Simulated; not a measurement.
Write the native input for the program that does the following.

| Quantity | Value |
| --- | --- |
| Task | relaxation of cell and atoms |
| Functional | PBEsol |
| Dispersion | D3(BJ) |
| Potentials or basis | built-in PAW |
| Cutoff | 420 eV (not typed: the program's choice for these potentials) |
| k mesh | 9 × 9 × 7 |
| Occupations | fermi-dirac, width 0.05 eV |
| Spin | no spin polarisation |

NbIr:

```xyz
2
Lattice="2.8503 0.0000 0.0000 0.0000 2.8503 0.0000 0.0000 0.0000 3.8610" Properties=species:S:1:pos:R:3 pbc="T T T"
Ir    0.0000    0.0000    0.0000
Nb    1.4252    1.4252    1.9305
```

These files were run (other wordings do the same):

input.yaml

```yaml
crystal:
  lattice:
    - [2.850347435, 0.0, 0.0]
    - [0.0, 2.850347435, 0.0]
    - [0.0, 0.0, 3.861]
  atoms:
    - { symbol: Ir, position: [0.0, 0.0, 0.0] }
    - { symbol: Nb, position: [0.5, 0.5, 0.5] }
hamiltonian:
  xc: pbesol
  pseudopotentials: { kind: paw }
  dispersion: d3bj
kpoints:
  mp_grid: { grid: [9, 9, 7] }
scf:
  occupations: { method: fermi_dirac, width: 0.05 }
output:
  forces: true
  stress: true
  eigenvalues: true
relax:
  f_tol: 0.01
  max_steps: 40
  cell: { stress_tol: 0.05 }
```

Potentials or basis: built-in PAW.

Command:

```console
$ dft run input.yaml --threads 2 --pin off --max-ram 5632MiB --backend cpu --events-out ev --progress --plain --runs-dir out
```

It gave:

| Item | Value |
| --- | --- |
| Relaxed volume | 15.11 Å³/atom |
| Relaxed cell | a = 2.802 Å, b = 2.802 Å, c = 3.848 Å, α = 90.00°, β = 90.00°, γ = 90.00° |
| Space group after relaxing (to 0.05 Å) | P4/mmm (No. 123) |
| Energy gained by relaxing | 19.8 meV/atom |
| Ionic steps | 5 |
| Pressure after relaxing | 0.0 GPa |
| Band gap on the k mesh | none (metal or under the smearing width) |

Caveat: the plane-wave basis is chosen anew once the cell has moved, so the energies of steps on either side of that aren't comparable; pairwise dispersion overbinds metals, which lowers pressure and volume; the PAW data sets come from PBE, with cores solved anew for the run's functional, which leaves a small shift of forces and pressure.

Run time: 5.6 s on 2 threads of Arm Neoverse V2, on a shared host, peak memory 0.33 GiB.
